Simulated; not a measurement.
Space group I4/mcm (No. 140). a = 6.717 Å, b = 6.717 Å, c = 5.447 Å, α = 90.00°, β = 90.00°, γ = 90.00°
```json
{"atom": "Zr", "site": "8h", "symmetry": "m.2m", "x": "0.1537", "y": "0.6537", "z": "0.0000"}
{"atom": "Ga", "site": "4a", "symmetry": "422", "x": "0.0000", "y": "0.0000", "z": "0.2500"}
```

Equation of state of this Zr$_{2}$Ga structure (not necessarily the ground state), with shape and atoms relaxed at each volume where symmetry leaves them free. It has no gap at any of these volumes. Computed with DFT PBE, scalar-relativistic, plane waves, PAW.

Plane waves to 420 eV, a k mesh through Γ of 8×8×8 on the computed 6-atom cell and Gaussian smearing (0.10 eV); no spin polarisation.

| V (Å³/atom) | E − E(largest V) (meV/atom) | P (GPa) |
| --- | --- | --- |
| 18.021 | 60.93 | 17.38 |
| 18.635 | 4.73 | 12.06 |
| 19.250 | -32.39 | 7.44 |
| 19.864 | -52.96 | 3.44 |
| 20.478 | -59.21 | -0.01 |
| 21.093 | -53.12 | -3.00 |
| 21.707 | -36.38 | -5.58 |
| 22.526 | 0.00 | -8.48 |

Problem. Fit a third-order Birch–Murnaghan equation to E(V).

Solution. V0 = 20.47 Å³/atom, B0 = 107 GPa, B0' = 3.8.

Timing: 8 of the runs behind this (inputs of 6 atoms) took 67 to 86 s of wall time each (median 78 s), on one thread of Intel Xeon Platinum 8488C (Sapphire Rapids), where recorded. Some hosts were shared, so the times are rough. The program was a development build.
